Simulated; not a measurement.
Space group Pm-3m (No. 221). a = 4.127 Å, b = 4.127 Å, c = 4.127 Å, α = 90.00°, β = 90.00°, γ = 90.00°
```tsv
atom	site	symmetry	x	y	z
Ti	3c	4/mm.m	0.5000	0.0000	0.5000
Al	1a	m-3m	0.0000	0.0000	0.0000
N	1b	m-3m	0.5000	0.5000	0.5000
```

Equation of state of this Ti3AlN structure (not necessarily the ground state), with shape and atoms relaxed at each volume where symmetry leaves them free. It has no gap at any of these volumes. The calculation used an electronic-structure code, DFT PBE, scalar-relativistic, plane waves, PAW.

Cutoff 420 eV; k points 10×10×10 on the computed 5-atom cell (Γ-centred); Gaussian smearing, width 0.10 eV; no spin polarisation.

```tsv
V (Å³/atom)	E − E(largest V) (meV/atom)	P (GPa)
12.368	66.39	26.90
12.790	6.96	18.54
13.212	-32.11	11.38
13.633	-53.72	5.26
14.055	-60.40	0.01
14.477	-54.26	-4.49
14.898	-37.17	-8.34
15.460	0.00	-12.63
```

Q: Fit a third-order Birch–Murnaghan equation to E(V).

A: V0 = 14.05 Å³/atom, B0 = 162 GPa, B0' = 4.1.

Wall time of the runs with 5 atoms in the input, where recorded: PBE single point (7 runs), 5.6 to 10 s each; PBE cell relaxation, 34 s. They ran on one thread of Intel Xeon Platinum 8259CL (Skylake/Cascade Lake). This isn't a like-for-like benchmark. The hosts were shared, and the program was a development build.
